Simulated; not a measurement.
## Will it converge? MnHg

MnHg is taken as a measured crystal structure (space group Pm-3m), 2 atoms in the cell. Source: COD entry 1522376; the sample's temperature and pressure aren't taken into account, and it need not be the stable phase.

```
Mn Hg
1.0
     3.31500    0.00000    0.00000
     0.00000    3.31500    0.00000
     0.00000    0.00000    3.31500
Mn Hg
1 1
Cartesian
  1.6575 1.6575 1.6575
  0.0000 0.0000 0.0000
```

Site labels below count the atoms in this order, from 1.

Theory: DFT, PBE, PAW, plane waves, scalar-relativistic (development build ahead of 0.2.0).

```
Plane-wave cutoff : 420 eV
k-point mesh      : 9×9×9 (Γ-centred)
Occupations       : Fermi–Dirac smearing, 0.1 eV
Spin              : collinear, starting moments Mn1 4.50 μB
```

Moments by site are taken inside atomic spheres; the rest lies between them.

The starting density is a sum of atomic densities. β is the mixing step of the charge; the magnetisation has a step of its own, which the program sets unless it is named.

With one magnetic atom in the cell its copies can only be parallel; orders in a larger cell may lie lower. Only one magnetic start was run, with no search, so the state need not be the lowest.

Default run: converged in 10 iterations, spin-polarised, site moments Mn1 3.84 μB, total 3.85 μB per cell, no gap on the k-mesh. The search for lower states is off, and runs that name a mixer don't switch to direct minimisation.

What happens with one k-point (Gamma), no switch to direct minimisation (limit 80 iterations)?

Converged in 11 iterations: free energy shifted by -962 meV/atom, pressure -12.7 GPa against 0.1, moments Mn1 2.96 μB against Mn1 3.84.

What happens with Broyden, β 1.0, history 2, no preconditioner (limit 80 iterations)?

Converged in 30 iterations: the same free energy.

Change to 2 bands beyond the filled ones (limit 80 iterations). Does it converge, and to what?

Converged in 10 iterations: the same free energy.

Change to fixed occupations (limit 80 iterations). Does it converge, and to what?

Input refused. inconsistent input (scf.occupations.method, magnetization): a σ = 0 step fill (method: fixed, or a smearing width below the step floor) cannot realise an odd electron count (35) without a locked total moment — the per-k integer fill puts the same N_el/2 bands in each spin channel; [...]

What happens with density-residual threshold 1e-11 eV?

Converged in 13 iterations: the same free energy.

Rank these settings by the iterations they needed, fewest first.
A. Broyden, β 1.0, history 2, no preconditioner
B. Broyden, β 0.5, preconditioner local Kerker
C. 2 bands beyond the filled ones

C (10), B (13), A (30).

Run times: 6 of the runs behind this (inputs of 2 atoms) needed 0.5 to 5.3 s of wall time each (median 2.4 s), on 2 threads of Arm Neoverse V1. Launch command: `dft run input.yaml --threads 2 --pin off --max-ram 5120MiB --backend cpu --events-out ev --progress --plain --runs-dir out`. The hosts were shared with other jobs, which can slow a run.
